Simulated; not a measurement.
# RbLuSe2, one cell by several methods

```
Rb Lu Se
1.0
     2.01938    1.14238    7.85505
    -2.11002    1.16302    7.87569
    -0.02744   -2.42347    7.88325
Rb Lu Se
1 1 2
Direct
  0.00000 0.00000 0.00000
  0.50000 0.50000 0.50000
  0.23179 0.23179 0.23179
  0.76821 0.76821 0.76821
```

Atom numbers follow the list: Rb1, Lu2, Se3, Se4.

The structure is an experimental refinement, used without relaxation. The listed cell was then made from it by scaling, straining or moving an atom.

No spin–orbit coupling, which matters for the heavy atoms here.

Levels of theory: DFT, PBEsol, PAW with the program's default frozen-core files, scalar-relativistic; DFT, PBEsol, all-electron PAW with datasets made for the crystal, scalar-relativistic; DFT, PBEsol, all-electron LAPW, scalar-relativistic.

For PAW: a Γ-centred 7×7×7 k mesh, Fermi–Dirac smearing of 0.03 eV, cutoff 420 eV, no spin polarisation; the PAW files were made with PBE, and the program remakes their frozen cores for this functional. The crystal-made all-electron datasets (AE datasets) take a cutoff of 340 eV at this cell. LAPW targets a basis error of 1 meV/atom. The runs share mesh, smearing and spin set-up. Plane-wave (PAW) pressures include the program's estimate of the Pulay term.

Stress and pressure are positive in compression.

The change that made this cell: equal xy, yz and zx engineering shear strains of -1 %.

```
              quantity     PAW  AE datasets    LAPW
        pressure (GPa)   -1.08        -1.08   -1.08
       stress xx (GPa)   -1.03        -1.03   -1.02
       stress yy (GPa)   -1.28        -1.27   -1.27
       stress zz (GPa)   -0.94        -0.93   -0.93
       stress yz (GPa)    0.38         0.38    0.38
       stress xz (GPa)    0.51         0.51    0.51
       stress xy (GPa)    0.41         0.41    0.41
force on Se3, z (eV/Å)  -0.162       -0.161  -0.162
         band gap (eV)   1.835        1.836   1.789
```

PAW's pressure differs from the LAPW value by about 0.01 GPa or less.

Time and hardware: 3 timed runs behind this (inputs of 4 atoms) took 42 s to 2.5 min of wall time each, on one thread of Arm Neoverse V2 or Intel Xeon 6975P-C (Granite Rapids). Launch command: `dft run input.yaml --threads 1 --pin off --max-ram 4096MiB --backend cpu --events-out ev --progress --plain --runs-dir out`. The hosts were shared, so the times are rough. The program was a development build.
